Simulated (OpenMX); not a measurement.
Runs of OpenMX 3.8.5 on YN. It takes space group F-43m (No. 216, cubic). Conventional cell: a = 5.296 Å, b = 5.296 Å, c = 5.296 Å, α = 90.00°, β = 90.00°, γ = 90.00°. Y (site symmetry -43m) is surrounded by 4 N at 2.29 Å. N (site symmetry -43m) has 4 Y at 2.29 Å as nearest neighbours. The cell comes from a database or a generator and needn't be the stable form of this composition.

```csv
level,gap on the mesh (eV),pressure (GPa)
PBE+D4,2.27,-2.8
PBE+D3(BJ),2.27,-2.6
PBE,2.27,-0.3
PBE+D3,2.27,(a)
```

Alike in all rows: task single point; potentials or basis OpenMX 2013 PBE set, Y8.0-s3p2d2, N6.0-s2p2d1, grid cutoff 400 Ry; no spin polarisation; cell as given; k mesh 7 × 7 × 7; smearing fermi-dirac 0.05 eV.

Fill in the values left out.

(a) -2.2.

Caveats: an odd mesh through Γ misses points on the zone boundary, where band edges often lie; the basis of atomic orbitals isn't converged, which shifts pressures, moduli and gaps.

A k mesh can miss the band edges, and the runs leave out spin-orbit coupling on Y.

Wall time of the runs with 2 atoms in the input: PBE+D3(BJ) single point, 59 s; PBE+D4 single point, 59 s; PBE single point, 60 s; PBE+D3 single point, 60 s. They ran on one thread of Arm Neoverse V2. Each time covers all that its run computed. The hosts were shared with other jobs.
